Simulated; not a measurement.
The system is SrMn2P2.

```
CELL_PARAMETERS angstrom
3.85173 0.00000 0.00000
-1.92586 3.33569 0.00000
0.00000 0.00000 7.12575
ATOMIC_POSITIONS crystal
Sr 0.00000 0.00000 0.00000
Mn 0.33333 0.66667 0.61223
Mn 0.66667 0.33333 0.38777
P 0.33333 0.66667 0.29406
P 0.66667 0.33333 0.70594
```

The cell is a database's computed one.

Base run:

```yaml
Program: an electronic-structure code
Functional: PBE
Potentials_or_basis: built-in PAW
Cutoff: "420 eV (not typed: the program's choice for these potentials)"
k_mesh: 14 × 14 × 7
Occupations: fermi-dirac, width 0.05 eV
Spin: collinear spin, ferromagnetic start
Starting_moments: "[0.0, 4.0, 4.0, 0.0, 0.0] μB"
```

Its results: band gap on the k mesh none (metal or under the smearing width); pressure -0.4 GPa; net moment 4.18 μB per cell; site moments Sr +0.00; Mn +2.00; P -0.09 μB; largest force 0.052 eV/Å.

Problem. The run is repeated on the same cell with these changes: functional from PBE to BLYP; k mesh from 14 × 14 × 7 to 8 × 8 × 4. What comes out?

Solution. Band gap on the k mesh none (metal or under the smearing width); pressure 4.1 GPa; net moment 4.07 μB per cell; site moments Sr +0.01; Mn +1.94; P -0.08 μB; largest force 0.192 eV/Å.

Several settings changed at once, so the effect can't be laid on one alone.

Caveats: only a ferromagnetic start was run, and an antiferromagnetic order may lie lower in energy; the PAW data sets come from PBE, with cores solved anew for the run's functional, which leaves a small shift of forces and pressure (some runs).

Wall times with 5 atoms in the input: BLYP band structure, 22 s; PBE single point, 44 s. They ran on 2 threads of Arm Neoverse V2. Launch command: `dft run input.yaml --threads 2 --pin off --max-ram 5120MiB --backend cpu --events-out ev --progress --plain --runs-dir out`. The times give a sense of scale, and aren't a controlled comparison. The hosts were shared with other jobs. The program was a development build.
